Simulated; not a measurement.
Equation of state of GaSb

```cif
data_structure
_symmetry_space_group_name_H-M 'F-43m'
_symmetry_Int_Tables_number 216
_cell_length_a 6.1180
_cell_length_b 6.1180
_cell_length_c 6.1180
_cell_angle_alpha 90.000
_cell_angle_beta 90.000
_cell_angle_gamma 90.000
_cell_volume 229.00
loop_
_atom_site_label
_atom_site_type_symbol
_atom_site_symmetry_multiplicity
_atom_site_Wyckoff_symbol
_atom_site_fract_x
_atom_site_fract_y
_atom_site_fract_z
_atom_site_occupancy
Ga1 Ga 4 a 0.00000 0.00000 0.00000 1
Sb1 Sb 4 c 0.25000 0.25000 0.25000 1
```

The runs use the primitive cell with vectors (0.000, 3.059, 3.059), (3.059, 0.000, 3.059), (3.059, 3.059, 0.000) Å, to which the k mesh refers.

The cell is COD entry 9008847, as deposited and not checked against the literature; nothing was relaxed. It differs from other determinations.

No spin–orbit coupling, which matters for the heavy atoms here.

Levels of theory: DFT, PBE, all-electron LAPW, scalar-relativistic; DFT, PBE, PAW with the program's default frozen-core files, scalar-relativistic.

For LAPW: a Γ-centred 12×12×12 k mesh, Fermi–Dirac smearing of 0.08 eV, basis error target 1 meV/atom, no spin polarisation. PAW takes a cutoff of 420 eV at this cell. The runs share mesh, smearing and spin set-up. Plane-wave (PAW) pressures include the program's estimate of the Pulay term.

The cell above is scaled evenly, with fractional coordinates and shape held.

```csv
V/V(cell),V (Å³/atom),"P, LAPW (GPa)","P, PAW (GPa)","free energy over the lowest listed, PAW (meV/atom)"
0.9600,27.480,4.82,4.82,34.5
0.9800,28.052,3.51,3.51,19.7
1.0000,28.625,2.34,2.33,9.3
1.0200,29.197,1.29,1.28,2.9
1.0400,29.770,0.35,0.34,0.0
```

Cost: 10 timed runs behind this (inputs of 2 atoms) took 6.4 to 41 s of wall time each (median 28 s), on one thread of Arm Neoverse V2. Launch command: `dft run input.yaml --threads 1 --pin off --max-ram 2048MiB --backend cpu --events-out ev --progress --plain --runs-dir out`. The hosts were shared, so the times are rough. The program was a development build.
